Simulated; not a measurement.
N on an O site in ZrO2

Method: DFT PBE, scalar-relativistic, plane waves, PAW. Run with 420 eV cutoff, 2×2×2 k-mesh, shifted by half a step, Gaussian smearing of 0.01 eV, collinear spin in charge 0 alone.

Host crystal, relaxed:

```
Zr O
1.0
     5.32379    0.00000    0.00000
     0.00000    5.09810    0.00000
     0.00000    0.00000    5.12797
Zr O
4 8
Direct
  0.03060 0.73424 0.74990
  0.53060 0.26576 0.74990
  0.96940 0.26576 0.24990
  0.46940 0.73424 0.24990
  0.22600 0.46540 0.50149
  0.36446 0.93496 0.60461
  0.86446 0.06504 0.60461
  0.72600 0.53460 0.50149
  0.13554 0.93496 0.10461
  0.77400 0.53460 0.00149
  0.63554 0.06504 0.10461
  0.27400 0.46540 0.00149
```

Supercell of 48 atoms, rows in host cell vectors: 1 -1 -1; -1 -1 1; -1 1 -1. Atoms relax at the host's cell, keeping the symmetry that the supercell leaves at the site. The cell is small, so energies carry finite-size errors of tenths of an eV. The host's Kohn–Sham gap is 3.85 eV. Atoms are taken from and returned to the elements' standard states. Charged cells are corrected for image charges with the computed static dielectric tensor (mean 29.0) and aligned with the host's potential at far atoms (alignment terms reach 0.02 eV). No band-filling term is added, and the Fermi level counts from the host's valence band top.

Defect: N on an O site at (0.226, 0.465, 0.501) of the host cell.

(1) What is the formation energy of the neutral defect?

(2) Does the neutral defect carry a moment, and how do its surroundings relax?

(3) Charges +1, 0, -1 were computed. Which is stable where in the gap?

## Answers

(1) 5.45 eV.

(2) It changes the cell's moment by 1.00 μB. The nearest neighbours before are 2 Zr at 2.14 Å, 1 Zr at 2.29 Å, 1 Zr at 2.30 Å, 1 O at 2.56 Å; after relaxation the atoms near the site are 1 Zr at 2.14 Å, 1 Zr at 2.20 Å, 1 Zr at 2.24 Å, 1 Zr at 2.42 Å, 1 O at 2.55 Å, 1 O at 2.59 Å, 1 O at 2.65 Å, 1 O at 2.72 Å, 2 O at 2.73 Å; the largest move is 0.13 Å.

(3) Among the charges computed the stable one is +1 at the valence band top, changing to -1 at 0.67 eV. Other sites of the defect weren't tried. Levels between neighbouring charges: (+1/0) 0.86 eV, (0/-1) 0.48 eV.

Cost: 7 of the runs behind this (inputs of 2 to 48 atoms) needed 4 s to 9 min of wall time each (median 39 s), on 1 to 4 threads of Arm Neoverse V1 or Arm Neoverse V2 (where recorded). Among them: PBE single point, 19 s on 4 threads; PBE relaxation (3 runs), 2.9 to 9 min each on 4 threads. Launch command of the longest: `dft run input.yaml --threads 4 --pin off --max-ram 10240MiB --backend cpu --events-out ev --progress --plain --runs-dir out`. The times give a sense of scale, and aren't a controlled comparison. Some machines were shared, and the program was a development build.
